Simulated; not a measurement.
# HfO2 (P2_1/c): projected density of states from a Python script

The task is a projected density of states, for HfO2 (P2_1/c).

All numbers are computed with an electronic-structure code, driven from Python. Level of theory: DFT PBE, plane waves, PAW.

**Experimental background.**

“Temperature dependence of self-trapped exciton luminescence in nanostructured hafnia powder”, 2021, arxiv:2112.02602 quotes, for a bulk crystal of HfO2: band gap 5.54 eV (indirect).

The runs below are set against these values where they give the same quantity.

## Step 1: The system

The structure is monoclinic, space group P2_1/c (No. 14). Conventional cell: a = 5.118 Å, b = 5.186 Å, c = 5.284 Å, α = 90.00°, β = 99.35°, γ = 90.00°. Around Hf (site symmetry 1) lie 7 O at 2.03 to 2.25 Å. O (site symmetry 1) is surrounded by 4 Hf at 2.14 to 2.25 Å. Around O (site symmetry 1) lie 3 Hf at 2.03 to 2.12 Å.

hfo2.cif, read by the script:

```cif
data_HfO2
_cell_length_a 5.118000
_cell_length_b 5.185700
_cell_length_c 5.284100
_cell_angle_alpha 90.00000
_cell_angle_beta 99.35200
_cell_angle_gamma 90.00000
_symmetry_space_group_name_H-M 'P 1'
_symmetry_Int_Tables_number 1
loop_
_symmetry_equiv_pos_as_xyz
'x, y, z'
loop_
_atom_site_label
_atom_site_type_symbol
_atom_site_fract_x
_atom_site_fract_y
_atom_site_fract_z
Hf1 Hf    0.275500    0.039700    0.208000
Hf2 Hf    0.724500    0.539700    0.292000
Hf3 Hf    0.724500    0.960300    0.792000
Hf4 Hf    0.275500    0.460300    0.708000
O5 O    0.448700    0.758100    0.480100
O6 O    0.551300    0.258100    0.019900
O7 O    0.551300    0.241900    0.519900
O8 O    0.448700    0.741900    0.980100
O9 O    0.074200    0.331600    0.346700
O10 O    0.925800    0.831600    0.153300
O11 O    0.925800    0.668400    0.653300
O12 O    0.074200    0.168400    0.846700
```

## Step 2: Script

run_pdos.py reads:

```python
'''Which atoms and shells make the states of HfO2.'''

import warnings

import dft as az
from ase.io import read
import matplotlib.pyplot as plt
import numpy as np

SMEARING = 'Fixed'
TOLERANCE = 1e-09
N_EMPTY = 30

warnings.simplefilter('ignore', az.DeckWarning)

atoms = read('hfo2.cif')
xtal = az.Crystal.from_ase(atoms)

job = xtal.calculation()
job = job.kpoints(6, center='gamma')
job = job.occupations(SMEARING).scf(tolerance=TOLERANCE)
job = job.scf(extra_bands=N_EMPTY)
job = job.density_of_states(projected=True, energy_step=0.05)
def show(event):
    row = event['data']
    if event['event'] == 'scf_iter' and row.get('harris_foulkes_ev') is not None:
        print(f'  iteration {row["iter"]:3d}  Harris-Foulkes {row["harris_foulkes_ev"]:.5f} eV  residual {row["dr2_ev"]:.2e}')


done = job.session().plan().execute(on_event=show)
report = done.report

dos = done.density_of_states()
energy = np.asarray(dos.energies_ev) - dos.fermi_ev
curves = {}
for site in done.projected_density_of_states().sites:
    for shell in site.shells:
        weight = sum(np.sum(curve.g_bin_mean_per_ev, axis=0) for curve in shell.curves)
        name = f'{site.species} {shell.label}'
        curves[name] = curves.get(name, 0) + weight

window = (energy > -10) & (energy < 6)
fig, ax = plt.subplots(figsize=(5.5, 3.5))
for name, g in curves.items():
    if g[window].max() > 0.05:
        ax.plot(energy[window], g[window], label=name, lw=1)
        print(f'{name:8s} peak {g[window].max():7.3f} states/eV at {energy[window][g[window].argmax()]:6.2f} eV')
ax.set(xlabel='E - E_F (eV)', ylabel='states/eV')
ax.legend(fontsize=7)
fig.tight_layout()
fig.savefig('pdos.png', dpi=100)
```

## Step 3: What the engine is handed

The engine receives this input:

```yaml
crystal:
  lattice:
    - [5.118, 0.0, 0.0]
    - [0.0, 5.1857, 0.0]
    - [-0.8586630597917695, 0.0, 5.213867140592387]
  atoms:
    - { symbol: Hf, position: [0.2755, 0.0397, 0.20800000000000002] }
    - { symbol: Hf, position: [0.7245, 0.5397, 0.292] }
    - { symbol: Hf, position: [0.7245, 0.9603000000000002, 0.7920000000000001] }
    - { symbol: Hf, position: [0.2755, 0.46030000000000004, 0.708] }
    - { symbol: O, position: [0.4487, 0.7581, 0.48009999999999997] }
    - { symbol: O, position: [0.5513000000000001, 0.2581, 0.0199] }
    - { symbol: O, position: [0.5513000000000001, 0.2419, 0.5199] }
    - { symbol: O, position: [0.44869999999999993, 0.7419, 0.9800999999999999] }
    - { symbol: O, position: [0.0742, 0.3316, 0.3467] }
    - { symbol: O, position: [0.9258, 0.8316, 0.1533] }
    - { symbol: O, position: [0.9258, 0.6684, 0.6532999999999999] }
    - { symbol: O, position: [0.0742, 0.1684, 0.8467] }
kpoints:
  mp_grid:
    grid: [6, 6, 6]
    shift: [0.0, 0.0, 0.0]
scf:
  n_extra_bands: 30
  convergence:
    dr2_threshold: 1.0e-09
  occupations:
    method: fixed
output:
  dos:
    de: 0.05
    projected: true
```

## Step 4: Running it

On the command line:

```
$ python run_pdos.py
```

The log of the run:

```text
  iteration   1  Harris-Foulkes -67446.62921 eV  residual 5.22e-03
  iteration   2  Harris-Foulkes -67446.63026 eV  residual 1.11e-03
  iteration   3  Harris-Foulkes -67446.63095 eV  residual 2.69e-04
  iteration   4  Harris-Foulkes -67446.63113 eV  residual 1.35e-05
  iteration   5  Harris-Foulkes -67446.63114 eV  residual 4.87e-06
  iteration   6  Harris-Foulkes -67446.63114 eV  residual 6.30e-07
  iteration   7  Harris-Foulkes -67446.63114 eV  residual 4.90e-08
  iteration   8  Harris-Foulkes -67446.63114 eV  residual 2.09e-08
  iteration   9  Harris-Foulkes -67446.63114 eV  residual 1.44e-09
  iteration  10  Harris-Foulkes -67446.63114 eV  residual 8.09e-11
Hf 6S    peak   0.409 states/eV at  -4.75 eV
Hf 5P    peak   0.178 states/eV at  -3.95 eV
Hf 5D    peak   9.846 states/eV at   5.85 eV
Hf 4F    peak   0.067 states/eV at  -1.45 eV
O 2S     peak   0.210 states/eV at   5.85 eV
O 2P     peak  14.479 states/eV at  -0.95 eV
```

Wall time 78 s (1 thread of Intel Xeon Platinum 8259CL at 2.50GHz (Skylake/Cascade Lake), shared host); peak memory 1.1 GiB.

## Step 5: The run's own record

The report of the run holds:

| item | value |
| --- | --- |
| SCF cycles in all | 10 |
| k-points solved | 80 |
| plane waves | 2699 |
| bands | 106 |
| valence electrons | 152 |
| free energy (eV) | -67446.63114 |
| Fermi level (eV) | 14.121 |
| lowest empty less highest filled level on the mesh, by band count (eV) | 4.154 |

## Step 6: Density of states

From dos.tsv among the run's results, states per cell in windows of 2 eV from the Fermi level (on a coarse mesh the curve is spiky, and it ends where the bands solved end):

```csv
from,to,states
-10,-8,0.00
-8,-6,0.00
-6,-4,10.06
-4,-2,17.31
-2,0,20.63
0,2,0.00
2,4,0.00
4,6,10.53
6,8,14.09
```

## Step 7: Outcome

| quantity | value |
| --- | --- |
| free energy | -67446.6311 eV (-5620.5526 eV/atom) |
| gap on the mesh | 4.15 eV |

In words: On the mesh the gap is 4.15 eV; the true edges may lie between its points. A measured gap of HfO2 is 5.54 eV (indirect; quoted in “Temperature dependence of self-trapped exciton luminescence in nanostructured hafnia powder”, 2021, arxiv:2112.02602); the calculated 4.15 eV misses it by -25.0 %. 2 values of this kind are on record (5.54 to 5.89 eV); this one was drawn at random among those near their median. Semilocal functionals underestimate gaps, which is the main cause of such a shortfall; excitons and temperature, left out, lower measured gaps and so can't explain it. Spin is left out of this run. Peaks are the largest values inside the energy window taken; deeper bands lie outside it. The crystal has a gap of about 4.15 eV on the mesh; bins of finite width blur the band edges. Spin-orbit coupling, which matters for elements this heavy, is left out. No functional is typed, so the default, PBE, holds. Curves are summed over the cell's atoms. Only shells that the potentials hold have channels, so projections don't add up to the total, least of all where a shell is missing (p of most metals); heights and places of peaks move with the mesh. The density of states is complete only as far up as bands were computed.
